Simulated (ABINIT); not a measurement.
TiSe:

```
CELL_PARAMETERS angstrom
4.17836 0.00000 0.00000
0.00000 4.17836 0.00000
0.00000 0.00000 5.98442
ATOMIC_POSITIONS crystal
Se 0.00000 0.50000 0.76056
Se 0.50000 0.00000 0.23944
Ti 0.00000 0.00000 0.00000
Ti 0.50000 0.50000 0.00000
```

The cell comes from a database or a generator and needn't be the stable form of this composition.

Base run:

```yaml
Program: ABINIT 10.8.3 (patched build)
Functional: PBEsol
Potentials_or_basis: JTH PAW PBE v2.0
Cutoff: 408 eV
k_mesh: 7 × 7 × 5
Occupations: fermi-dirac, width 0.05 eV
Spin: no spin polarisation
```

Its results: band gap on the k mesh none (metal or under the smearing width); pressure -2.6 GPa; largest force 0.307 eV/Å.

The run is repeated on the same cell with these changes: functional from PBEsol to LDA; potentials or basis from JTH PAW PBE v2.0 to JTH PAW LDA v2.0. What comes out?

Band gap on the k mesh none (metal or under the smearing width); pressure -4.7 GPa; largest force 0.597 eV/Å.

Caveats: the PAW data sets were made with another functional, which shifts forces and pressure a little (some runs); this functional lacks dispersion, which binds the layers, so the pressure and a relaxed spacing across them are unreliable (some runs).

Wall times with 4 atoms in the input: LDA band structure, 2 min; PBEsol band structure, 2.3 min. They ran on one thread of Arm Neoverse V2. Launch command: `abinit run.abi > log 2>&1`. The times give a sense of scale, and aren't a controlled comparison. The hosts were shared, so the times are rough.
